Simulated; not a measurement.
## TaRu: band structure with PBEsol

Crystal: TaRu.

```
Ta Ru
1.0
     3.05300    0.00000    0.00000
     0.00000    3.05300    0.00000
     0.00000    0.00000    3.38900
Ta Ru
1 1
Cartesian
  1.5265 1.5265 1.6945
  0.0000 0.0000 0.0000
```

- Program: an electronic-structure code
- Task: band structure
- Functional: PBEsol
- Potentials or basis: built-in PAW
- Cutoff: 420 eV (not typed: the program's choice for these potentials)
- k mesh: 9 × 9 × 8
- Occupations: fermi-dirac, width 0.05 eV
- Spin: no spin polarisation
- Path: [["G", "X", "M", "G", "Z", "R", "A", "Z"], ["X", "R"], ["M", "A"]]
- Points for each segment of the path: 14

| Quantity | Value |
| --- | --- |
| Pressure | -5.1 GPa |
| Band gap on the k mesh | none (metal or under the smearing width) |

Stress tensor (GPa, compression positive):
```
-5.35  0.00  0.00
 0.00 -5.35  0.00
 0.00  0.00 -4.48
```

Levels at the corners of the path, in eV from the Fermi level:
```csv
point,band 13,band 14,band 15,band 16,band 17,band 18
Γ,-2.40,-1.54,0.41,1.75,4.31,4.42
X,-2.09,-2.02,-1.24,-0.70,0.44,1.62
M,0.23,1.09,1.32,1.32,2.94,4.64
Γ,-2.40,-1.54,0.41,1.75,4.31,4.42
Z,-1.85,-1.85,-0.86,0.00,0.77,0.77
R,-0.88,0.51,0.52,0.59,1.05,4.23
A,-2.60,-2.60,-0.39,0.26,3.72,5.13
Z,-1.85,-1.85,-0.86,0.00,0.77,0.77
X,-2.09,-2.02,-1.24,-0.70,0.44,1.62
R,-0.88,0.51,0.52,0.59,1.05,4.23
M,0.23,1.09,1.32,1.32,2.94,4.64
A,-2.60,-2.60,-0.39,0.26,3.72,5.13
```

It took 2.6 s on 2 threads of AMD EPYC 7R13 Processor (Zen 3), with other jobs on the host, peak memory 0.38 GiB.

Caveat: spin-orbit coupling is left out, which moves the levels of the heavy elements; the PAW data sets come from PBE, with cores solved anew for the run's functional, which leaves a small shift of forces and pressure.
